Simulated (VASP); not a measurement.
## Moving the strain (εxx = s, εyy = s) in CsMg3

```
CELL_PARAMETERS angstrom
3.75260 0.00000 0.00000
0.00000 4.90076 0.00000
0.00000 0.00000 8.43452
ATOMIC_POSITIONS crystal
Cs 0.50000 0.00000 0.13759
Mg 0.50000 0.50000 0.74904
Mg 0.00000 0.50000 0.44918
Mg 0.00000 0.00000 0.66419
```

The cell comes from a database or a generator and needn't be the stable form of this composition.

Kept alike: task single point; functional PBE; k mesh 5 × 5 × 3; occupations fermi-dirac, width 0.05 eV; no spin polarisation. Program: VASP, PBE PAW files Cs_sv, Mg, 520 eV. The mesh is that of the run's cell of 4 atoms. No spin-orbit coupling.

| s | free energy over the lowest row (meV/atom) |
| --- | --- |
| -0.04 | 8.96 |
| -0.02 | 1.34 |
| -0.01 | 0.00 |
| 0 | 0.10 |
| 0.01 | 1.51 |
| 0.02 | 4.14 |
| 0.04 | 12.76 |

The cell shown is the unstrained one; x, y and z are its Cartesian axes; atoms keep their fractions. For a metal such a mesh leaves the last digits unconverged.

The free energy is lowest at -0.01, and 12.76 meV an atom higher at 0.04.

Timing: 7 timed runs behind this (PBE single point; inputs of 4 atoms) took 28 to 36 s of wall time each (median 31 s), on one MPI rank of Intel Xeon Platinum 8259CL (Skylake/Cascade Lake). Launch command: `mpirun -np 1 vasp_std > vasp.out`. The hosts were shared with other jobs.
